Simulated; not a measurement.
**ZrPt: one input, then a changed one**

The cell is the one relaxed in the Materials Project (mp-11554), not relaxed further here; entries there can be hypothetical. The listed cell was then made from it by scaling, straining or moving an atom.

First run: DFT, PBE, all-electron PAW with datasets made for the crystal, scalar-relativistic.

Command: `dft run input.yaml --threads 1 --pin off --max-ram 2048MiB --backend cpu --events-out ev --progress --plain --runs-dir out` The run took 7.9 s on 1 thread of Arm Neoverse V2, on a shared host.

```yaml
crystal:
  lattice:
    - [3.3146985277, 0.0, 0.0]
    - [0.0, 3.3146985277, 0.0]
    - [0.0, 0.0, 3.3146985277]
  atoms:
    - { symbol: Zr, position: [0.5, 0.5, 0.5] }
    - { symbol: Pt, position: [0.0, 0.0, 0.0] }
kpoints:
  mp_grid: { grid: [10, 10, 10] }
scf:
  occupations: { method: fermi_dirac, width: 0.05 }
hamiltonian:
  xc: pbe
  pseudopotentials: { kind: all_electron, datasets: crystal }
output:
  forces: true
  stress: true
  eigenvalues: true
  efg: { contact_densities: true }
```

Result: converged; pressure 6.51 GPa; no gap on the k mesh; 8 SCF iterations.

No spin–orbit coupling, which matters for the heavy atoms here.

The input is then changed:

```diff
@@ -8,5 +8,5 @@
     - { symbol: Pt, position: [0.0, 0.0, 0.0] }
 kpoints:
-  mp_grid: { grid: [10, 10, 10] }
+  mp_grid: { grid: [5, 5, 5], shift: [0.5, 0.5, 0.5] }
 scf:
   occupations: { method: fermi_dirac, width: 0.05 }
```

(1) What does the second run give?

## Answers

(1) It converged; energy at zero smearing -3.9 meV/atom from the first run; pressure 5.12 GPa; no gap on the k mesh; 9 SCF iterations.
